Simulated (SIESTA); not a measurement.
MoN2 in SIESTA: the effect of basis

MoN2:

```
Mo N
1.0
     5.36471   -1.86900    0.00000
     5.36471    1.86900    0.00000
    -1.58576    0.00000    3.87321
Mo N
2 4
Cartesian
  6.1302 0.0000 1.1923
  3.0134 0.0000 2.6809
  4.9368 0.0000 3.2725
  4.2068 0.0000 0.6007
  8.0594 0.0000 2.1556
  1.0842 0.0000 1.7177
```

The cell comes from a database or a generator and needn't be the stable form of this composition.

Alike in all runs:

| Property | Result |
| --- | --- |
| Program | SIESTA 5.4.2 |
| Task | band structure |
| Functional | PBEsol |
| Potentials or basis | PseudoDojo 0.4 standard (PBEsol files) |
| Grid cutoff | 800 Ry |
| Energy shift | 0.003 Ry |
| k mesh | 8 × 8 × 7 |
| Occupations | fermi-dirac, width 0.05 eV |
| Spin | no spin polarisation |

| basis | pressure (GPa) | largest force (eV/Å) |
| --- | --- | --- |
| SZ | 1.5 | 1.89 |
| SZP | -0.6 | 1.01 |
| DZ | -0.8 | 0.82 |
| DZP | ? | ? |
| TZP | -3.6 | 0.26 |
| TZDP | -4.0 | 0.37 |

What does the run with basis DZP give?

Pressure -2.6 GPa; largest force 0.25 eV/Å.

Caveats: the basis of atomic orbitals isn't converged, which shifts pressures, moduli and gaps; the basis has no polarisation orbitals (some runs); forces of over 1 eV/Å show positions far from the minimum, so gaps and moduli don't describe the material at rest (some runs).

Time and hardware: 6 timed runs behind this (PBEsol band structure; inputs of 6 atoms) needed 54 s to 7.3 min of wall time each (median 2.9 min), on one thread of Arm Neoverse V2. Launch command of the longest: `siesta MoN2.fdf > MoN2.out 2>&1`. The hosts were shared with other jobs.
